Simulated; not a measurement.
Crystal: TaO2.

```
CELL_PARAMETERS angstrom
5.00715 0.00000 0.00000
0.00000 5.00715 0.00000
0.00000 0.00000 2.87610
ATOMIC_POSITIONS crystal
Ta 0.50000 0.50000 0.00000
Ta 0.00000 0.00000 0.50000
O 0.78528 0.78528 0.00000
O 0.21472 0.21472 0.00000
O 0.28528 0.71472 0.50000
O 0.71472 0.28528 0.50000
```

The cell comes from a database or a generator and needn't be the stable form of this composition.

Base run:

```yaml
Program: an electronic-structure code
Functional: PBEsol
Potentials_or_basis: built-in PAW
Cutoff: 420 eV
Density_cutoff: 1680 eV
k_mesh: 6 × 6 × 9
Occupations: fermi-dirac, width 0.05 eV
Spin: no spin polarisation
Hubbard_terms: Ta d U = 6 eV
```

Its results: band gap on the k mesh none (metal or under the smearing width); pressure -2.0 GPa; largest force 0.043 eV/Å.

Task: After a change of settings the same cell gave: band gap on the k mesh none (metal or under the smearing width); pressure -3.0 GPa; largest force 0.096 eV/Å. Which change was it?
A. hubbard terms from Ta d U = 6 eV to Ta d U = 5 eV
B. hubbard terms from Ta d U = 6 eV to none; hubbard projectors from ortho-atomic (the default) to none
C. hubbard terms from Ta d U = 6 eV to Ta d U = 1 eV
D. spin from no spin polarisation to spin-orbit coupling, no magnetisation; hubbard terms from Ta d U = 6 eV to none; hubbard projectors from ortho-atomic (the default) to none; potential files from those of the base run to others of the same set

Result: A.

Caveats: U without spin polarisation on a metal has little footing; the PAW data sets come from PBE, with cores solved anew for the run's functional, which leaves a small shift of forces and pressure.

Not every run made on this cell is shown here.

Wall time of the runs with 6 atoms in the input: PBEsol+U band structure (7 runs), 11 to 14 s each; PBEsol band structure, 11 s; PBEsol band structure with spin-orbit coupling, 99 s. They ran on 2 threads of Arm Neoverse V1. Launch command: `dft run input.yaml --threads 2 --pin off --max-ram 5632MiB --backend cpu --events-out ev --progress --plain --runs-dir out`. The times give a sense of scale, and aren't a controlled comparison. The hosts were shared with other jobs. The program was a development build.
